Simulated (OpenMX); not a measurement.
# BAs (P1) in OpenMX: a series of runs

One crystal, BAs, is run at these levels: LDA-PW92, LDA; tasks: single point, electrostatic potential.

All numbers are computed with OpenMX 3.8.5; they aren't measurements. Logs are shortened: lines on timing, memory, paths and dates and some standing lists are left out, and cuts for length are marked.

## 1. The cell of the first run

The typed cell holds 2 atoms: a = 3.335 Å, b = 3.385 Å, c = 3.367 Å, α = 60.81°, β = 60.81°, γ = 60.26°.

## 2. Single point, LDA-PW92, non-collinear spin, zero start, spin-orbit coupling (cell strained at random at fixed volume)

File BAs.dat:

```
System.CurrrentDirectory             ./
System.Name                          BAs
DATA.PATH                            ./DFT_DATA13
level.of.stdout                      1
level.of.fileout                     1
Species.Number                       2
<Definition.of.Atomic.Species
  As  As7.0-s3p2d2           As_CA13
  B   B7.0-s2p2d1            B_CA13
Definition.of.Atomic.Species>

Atoms.Number                         2
Atoms.SpeciesAndCoordinates.Unit     FRAC
<Atoms.SpeciesAndCoordinates
    1  As    0.7500000000    0.7500000000    0.7500000000   7.500  7.500     0.00    0.00    0.00    0.00  0  off
    2  B     0.0000000000    0.0000000000    0.0000000000   1.500  1.500     0.00    0.00    0.00    0.00  0  off
Atoms.SpeciesAndCoordinates>

Atoms.UnitVectors.Unit               Ang
<Atoms.UnitVectors
    -0.0049780000    2.3455220000    2.3714350000
     2.3889080000   -0.0312010000    2.3976580000
     2.3890050000    2.3718420000   -0.0312980000
Atoms.UnitVectors>

scf.XcType                           LSDA-PW
scf.SpinPolarization                 nc
scf.SpinOrbit.Coupling               on
scf.ElectronicTemperature            580.226
scf.energycutoff                     500.0
scf.maxIter                          100
scf.EigenvalueSolver                 band
scf.Kgrid                            9 9 9
scf.Mixing.Type                      rmm-diisk
scf.Init.Mixing.Weight               0.05
scf.Min.Mixing.Weight                0.001
scf.Max.Mixing.Weight                0.3
scf.Mixing.History                   25
scf.Mixing.StartPulay                8
scf.criterion                        1.0e-5
MD.Type                              nomd
```

Potentials or basis: OpenMX 2013 LDA set, As7.0-s3p2d2, B7.0-s2p2d1, grid cutoff 500 Ry.

Run with:

```
openmx BAs.dat -nt 1 > BAs.std
```

BAs.out:

```text
Required cutoff energy (Ryd) for 3D-grids = 500.0000
      Used cutoff energy (Ryd) for 3D-grids = 477.2451, 463.4389, 463.4101
  Num. of grids of a-, b-, and c-axes = 36, 36, 36

  Num.Grid1.    36
  Num.Grid2.    36
  Num.Grid3.    36

  Cell_Volume =    183.908585199700 (Bohr^3)
  GridVol     =      0.003941799237 (Bohr^3)
  Cell vectors (bohr) of the grid cell (gtv)
    gtv_a = -0.000261307110,  0.123122052227,  0.124482287492
    gtv_b =  0.125399486998, -0.001637815016,  0.125858795398
    gtv_c =  0.125404578760,  0.124503651895, -0.001642906778
    |gtv_a| =  0.175085544593
    |gtv_b| =  0.177674281077
    |gtv_c| =  0.176720589778

***********************************************************

***********************************************************
                  SCF history at MD= 1
***********************************************************

   SCF=   1  NormRD=  1.000000000000  Uele= -18.776888204178
   SCF=   2  NormRD=  1.469040320364  Uele= -18.799474422872
   SCF=   3  NormRD=  1.428251498518  Uele= -18.805130199136
   SCF=   4  NormRD=  0.755814128920  Uele= -18.904727355316
   SCF=   5  NormRD=  0.466897165639  Uele= -18.904783917483
   SCF=   6  NormRD=  0.311322811533  Uele= -18.880715094736
   SCF=   7  NormRD=  0.212007293510  Uele= -18.857802662754
   SCF=   8  NormRD=  0.083858888060  Uele= -18.840921497674
   SCF=   9  NormRD=  0.004962198568  Uele= -18.805652294494
   SCF=  10  NormRD=  0.001863212758  Uele= -18.810130287534
   SCF=  11  NormRD=  0.000125003653  Uele= -18.809117217409
   SCF=  12  NormRD=  0.000008611196  Uele= -18.809186656790
   SCF=  13  NormRD=  0.000000619821  Uele= -18.809186697438

***********************************************************
        Total energy (Hartree) at MD = 1
***********************************************************

  Uele.        -18.809186697438

  Ukin.        103.644722563279
  UH0.       -1067.320433693916
  UH1.           0.019560684083
  Una.        -105.303443896031
  Unl.           1.058743136364
  Uxc0.         -9.058308944919
  Uxc1.         -9.058308940608
  Ucore.       977.004556345103
  Uhub.          0.000000000000
  Ucs.           0.000000000000
  Uzs.           0.000000000000
  Uzo.           0.000000000000
  Uef.           0.000000000000
  UvdW           0.000000000000
  Utot.       -109.012912746645

  Note:
[... 19 lines left out ...]
  (see also PRB 72, 045121(2005) for the energy contributions)

  Chemical potential (Hartree)      -0.183729329146

***********************************************************
           Eigenvalues (Hartree) of SCF KS-eq.
***********************************************************

   Chemical Potential (Hatree) =  -0.18372932914644
   Number of States            =  18.00000000000007
   Eigenvalues

   kloop=0
   k1=  -0.44444 k2=  -0.44445 k3=  -0.44444

    1   -1.53936279387673
    2   -1.53930015007601
    3   -1.53862943779434
    4   -1.53860598376315
    5   -1.51287824455925
    6   -1.51287552361205
[... 18 lines left out ...]
   25    0.17369513672827
   26    0.17370744653901
   [... 38 higher levels ...]

   kloop=1
   k1=  -0.44444 k2=  -0.44445 k3=  -0.33333

    1   -1.53932712608873
    2   -1.53922028759308
    3   -1.53869182376067
    4   -1.53863007121962
    5   -1.51282610294150
    6   -1.51277628012516
[... 18 lines left out ...]
   25    0.12844842674046
   26    0.13032807482735
   [... 38 higher levels ...]

   [... 362 further k-points ...]

   kloop=364
   k1=   0.00000 k2=  -0.00000 k3=   0.00000

    1   -1.53946729468112
    2   -1.53946729332195
    3   -1.53944160347251
    4   -1.53944160202445
    5   -1.51297846757743
    6   -1.51297846702122
[... 18 lines left out ...]
   25   -0.00310516868008
   26   -0.00310514001440
   [... 38 higher levels ...]

   [... 363 further k-points ...]

   kloop=728
   k1=   0.44445 k2=   0.44444 k3=   0.44445

    1   -1.53936279275679
    2   -1.53930015077741
    3   -1.53862943553910
    4   -1.53860598382089
    5   -1.51287824357649
    6   -1.51287552452870
[... 18 lines left out ...]
   25    0.17369513084604
   26    0.17370750213043
   [... 38 higher levels ...]

***********************************************************
                   Mulliken populations
***********************************************************

   Total spin moment (muB)   0.000000000   Angles (Deg) 166.360720935  78.603167940

               Up       Down      Sum      Diff        theta      phi
    1   As   7.88430  7.88430  15.76861   0.00000    89.99416  -70.33480
    2    B   1.11570  1.11570   2.23139   0.00000    90.00655  109.66511

 Sum of MulP: up   =     9.00000 down          =     9.00000
              total=    18.00000 ideal(neutral)=    18.00000

  Decomposed Mulliken populations

    1   As          Up spin      Down spin     Sum           Diff           Angles(Deg)
            multiple
  s           0    0.853240433  0.853240293   1.706480727   0.000000140    90.0068   91.1177
   sum over m      0.853240433  0.853240293   1.706480727   0.000000140
  s           1    0.013669581  0.013669086   0.027338667   0.000000495    90.0016   84.6772
   sum over m      0.013669581  0.013669086   0.027338667   0.000000495
  s           2    0.001163854  0.001163825   0.002327679   0.000000028    90.0107  -87.5095
   sum over m      0.001163854  0.001163825   0.002327679   0.000000028
   sum over m+mul  0.868073868  0.868073204   1.736147072   0.000000663
  px          0    0.571509840  0.571506393   1.143016233   0.000003446    90.0067  176.2619
  py          0    0.571380064  0.571348002   1.142728066   0.000032062    89.9993  -89.9820
  pz          0    0.571512444  0.571481042   1.142993486   0.000031402    90.0001   83.7004
   sum over m      1.714402348  1.714335437   3.428737785   0.000066910
  px          1    0.008026379  0.008022089   0.016048468   0.000004291    90.0007  164.0236
  py          1    0.008441350  0.008389772   0.016831122   0.000051578    89.9999  -89.9763
  pz          1    0.007810967  0.007760095   0.015571061   0.000050872    90.0000   85.3488
   sum over m      0.024278696  0.024171955   0.048450651   0.000106741
   sum over m+mul  1.738681043  1.738507392   3.477188436   0.000173651
  d3z^2-r^2   0    0.999841811  0.999841453   1.999683264   0.000000358    90.0000  265.7068
  dx^2-y^2    0    0.999843343  0.999843109   1.999686452   0.000000233    90.0000   83.7937
  dxy         0    0.999597829  0.999597208   1.999195037   0.000000620    90.0000  265.0776
  dxz         0    0.999599258  0.999598591   1.999197849   0.000000666    89.9999   90.9199
  dyz         0    0.999601460  0.999601096   1.999202557   0.000000364    90.0002  -81.4239
   sum over m      4.998483700  4.998481458   9.996965159   0.000002242
  d3z^2-r^2   1    0.045739880  0.045736807   0.091476687   0.000003073    89.9998  266.7347
  dx^2-y^2    1    0.045084939  0.045082431   0.090167369   0.000002508    89.9995   86.2281
  dxy         1    0.062490580  0.062486751   0.124977331   0.000003829    89.9999   84.0145
  dxz         1    0.063125693  0.063122300   0.126247992   0.000003393    89.9933  269.9779
  dyz         1    0.062719458  0.062719035   0.125438493   0.000000423    90.0460  161.3383
   sum over m      0.279160550  0.279147323   0.558307873   0.000013227
   sum over m+mul  5.277644250  5.277628781  10.555273032   0.000015469

    2    B          Up spin      Down spin     Sum           Diff           Angles(Deg)
            multiple
  s           0    0.286139235  0.286138418   0.572277653   0.000000817    90.0050   89.3358
   sum over m      0.286139235  0.286138418   0.572277653   0.000000817
  s           1    0.002314243  0.002314069   0.004628312   0.000000175    90.0007  267.0139
   sum over m      0.002314243  0.002314069   0.004628312   0.000000175
   sum over m+mul  0.288453479  0.288452487   0.576905965   0.000000992
  px          0    0.269618729  0.269608833   0.539227562   0.000009896    90.0076   12.2525
  py          0    0.270909119  0.270797570   0.541706689   0.000111549    89.9993   89.9812
  pz          0    0.269265293  0.269151145   0.538416438   0.000114148    90.0000  265.0919
   sum over m      0.809793141  0.809557548   1.619350689   0.000235593
  px          1   -0.009862764 -0.009866944  -0.019729708   0.000004180    90.0019   10.7164
  py          1   -0.009699268 -0.009747951  -0.019447219   0.000048683    89.9998   89.9660
  pz          1   -0.009948883 -0.009998800  -0.019947683   0.000049917    90.0000  265.2480
   sum over m     -0.029510915 -0.029613695  -0.059124610   0.000102780
   sum over m+mul  0.780282226  0.779943853   1.560226078   0.000338373
  d3z^2-r^2   0    0.006378111  0.006371927   0.012750039   0.000006184    90.0000   84.8032
  dx^2-y^2    0    0.006282940  0.006276454   0.012559393   0.000006486    90.0000  264.9625
  dxy         0    0.011399872  0.011389611   0.022789483   0.000010261    90.0000   84.7905
  dxz         0    0.011617112  0.011607037   0.023224149   0.000010074    89.9999  -89.9842
  dyz         0    0.011468639  0.011467713   0.022936352   0.000000926    90.0006  177.1916
   sum over m      0.047146674  0.047112743   0.094259417   0.000033932
   sum over m+mul  0.047146674  0.047112743   0.094259417   0.000033932

***********************************************************
                     Orbital moments
***********************************************************

   Total Orbital Moment (muB)   0.000000001   Angles  (Deg) 163.062776986  -70.440275069

          Orbital moment (muB)   theta (Deg)  phi (Deg)
    1   As   0.00000           148.43522  -79.58843
    2    B   0.00000            53.89240   95.55711

  Decomposed Orbital Moments

    1   As         Orbital Moment(muB)    Angles (Deg)
            multiple
  s           0    0.000000000           90.0000    0.0000
   sum over m      0.000000000           90.0000    0.0000
  s           1    0.000000000           90.0000    0.0000
   sum over m      0.000000000           90.0000    0.0000
  s           2    0.000000000           90.0000    0.0000
   sum over m      0.000000000           90.0000    0.0000
  px          0    0.000000001          119.2755  270.0000
  py          0    0.000000000            4.0618    0.0000
  pz          0    0.000000001           90.0000   88.5574
   sum over m      0.000000001          137.7370  -83.5461
  px          1    0.000000001           66.6902   90.0000
  py          1    0.000000001          179.4402    0.0000
  pz          1    0.000000001           90.0000  -89.8148
   sum over m      0.000000000          170.3124  -47.6096
  d3z^2-r^2   0    0.000000000           90.0000   89.3483
  dx^2-y^2    0    0.000000000           83.3637  269.5085
  dxy         0    0.000000000           81.1579  -89.9245
  dxz         0    0.000000000          168.6210   95.1079
  dyz         0    0.000000000           68.2190   90.9566
   sum over m      0.000000000           28.7963  100.7378
  d3z^2-r^2   1    0.000000002           90.0000  -89.2521
  dx^2-y^2    1    0.000000002          103.6545   89.4048
  dxy         1    0.000000000          170.1112  -79.3645
  dxz         1    0.000000000          111.5956  -85.5014
  dyz         1    0.000000000          125.5992  -68.2103
   sum over m      0.000000001          151.5138  -77.8934

    2    B         Orbital Moment(muB)    Angles (Deg)
            multiple
  s           0    0.000000000           90.0000    0.0000
   sum over m      0.000000000           90.0000    0.0000
  s           1    0.000000000           90.0000    0.0000
   sum over m      0.000000000           90.0000    0.0000
  px          0    0.000000000          138.8878   90.0000
  py          0    0.000000000          172.7761    0.0000
  pz          0    0.000000000           90.0000   81.7364
   sum over m      0.000000000          138.5912   81.7364
  px          1    0.000000000           29.8571   90.0000
  py          1    0.000000000            7.7127  180.0000
  pz          1    0.000000000           90.0000  103.2752
   sum over m      0.000000000           30.5316  103.2751
  d3z^2-r^2   0    0.000000000           90.0000   91.7111
  dx^2-y^2    0    0.000000000           67.9094  269.3376
  dxy         0    0.000000000           15.2787  100.6155
  dxz         0    0.000000000           54.7511   96.2482
  dyz         0    0.000000000           41.8248  113.3328
   sum over m      0.000000000           29.3751  102.8533

***********************************************************
       xyz-coordinates (Ang) and forces (Hartree/Bohr)
***********************************************************

<coordinates.forces
  2
    1    As     3.57970   3.51462   3.55335  -0.003223615805 -0.000340622864 -0.000328751390
    2     B     0.00000   0.00000   0.00000   0.003219784913  0.000340948973  0.000327276859
coordinates.forces>

***********************************************************
       Fractional coordinates of the final structure
***********************************************************

     1     As     0.75000000000000   0.75000000000000   0.75000000000000
     2      B     0.00000000000000   0.00000000000000   0.00000000000000
```

Wall time 3.6 min (1 thread of Arm Neoverse V2, shared host); peak memory 0.94 GiB.

The run converged, but some of its settings lie outside the range that counts as converged (typed here: scf.criterion = 1.0e-5), so its numbers aren't taken as properties of the crystal.

What came out:

| Item | Value |
| --- | --- |
| Free energy | -2966.3925 eV |
| Largest force | 0.168 eV/Å |
| Band gap on the k mesh | 1.06 eV, indirect (least direct gap 2.93 eV) |
| Net moment | 0.00 μB per cell |
| Mulliken charges | As -0.77; B +0.77 e |

Caveat: Mulliken charges move with the basis; total energies with and without spin-orbit coupling shouldn't be compared in this program; an odd mesh through Γ misses points on the zone boundary, where band edges often lie; the basis of atomic orbitals isn't converged, which shifts pressures, moduli and gaps.

## 3. Electrostatic potential, LDA, non-collinear spin, ferromagnetic start, spin-orbit coupling (atoms moved at random, drawn with an rms of 0.05 Å)

File BAs.dat:

```
System.CurrrentDirectory             ./
System.Name                          BAs
DATA.PATH                            ./DFT_DATA13
level.of.stdout                      1
level.of.fileout                     1
Species.Number                       2
<Definition.of.Atomic.Species
  As  As7.0-s3p2d2           As_CA13
  B   B7.0-s2p2d1            B_CA13
Definition.of.Atomic.Species>

Atoms.Number                         2
Atoms.SpeciesAndCoordinates.Unit     FRAC
<Atoms.SpeciesAndCoordinates
    1  As    0.7620940000    0.7473980000    0.7460240000   7.750  7.250    90.00   45.00   90.00   45.00  0  off
    2  B     0.0061680000    0.0010510000   -0.0106580000   1.500  1.500     0.00    0.00    0.00    0.00  0  off
Atoms.SpeciesAndCoordinates>

Atoms.UnitVectors.Unit               Ang
<Atoms.UnitVectors
     0.0000000000    2.3885000000    2.3885000000
     2.3885000000    0.0000000000    2.3885000000
     2.3885000000    2.3885000000    0.0000000000
Atoms.UnitVectors>

scf.XcType                           LSDA-CA
scf.SpinPolarization                 nc
scf.SpinOrbit.Coupling               on
scf.ElectronicTemperature            5000.0
scf.energycutoff                     500.0
scf.maxIter                          100
scf.EigenvalueSolver                 band
scf.Kgrid                            9 9 9
scf.Mixing.Type                      rmm-diisk
scf.Init.Mixing.Weight               0.05
scf.Min.Mixing.Weight                0.001
scf.Max.Mixing.Weight                0.3
scf.Mixing.History                   25
scf.Mixing.StartPulay                8
scf.criterion                        1.0e-7
MD.Type                              nomd
```

Potentials or basis: OpenMX 2013 LDA set, As7.0-s3p2d2, B7.0-s2p2d1, grid cutoff 500 Ry.

Run with:

```
openmx BAs.dat -nt 1 > BAs.std
```

Run time: 4.7 min. Hardware: 1 thread of Arm Neoverse V2, shared host; peak memory 0.91 GiB.

These settings aren't checked as converged (typed here: scf.ElectronicTemperature = 5000): the numbers below hold their error.

Results:

```yaml
Free_energy: -2966.2791 eV
Largest_force: 0.504 eV/Å
Band_gap_on_the_k_mesh: 0.99 eV, indirect (least direct gap 2.87 eV)
Net_moment: 0.00 μB per cell
Mulliken_charges: As -0.77; B +0.77 e
```

Caveat: Mulliken charges move with the basis; total energies with and without spin-orbit coupling shouldn't be compared in this program; an odd mesh through Γ misses points on the zone boundary, where band edges often lie; the basis of atomic orbitals isn't converged, which shifts pressures, moduli and gaps.
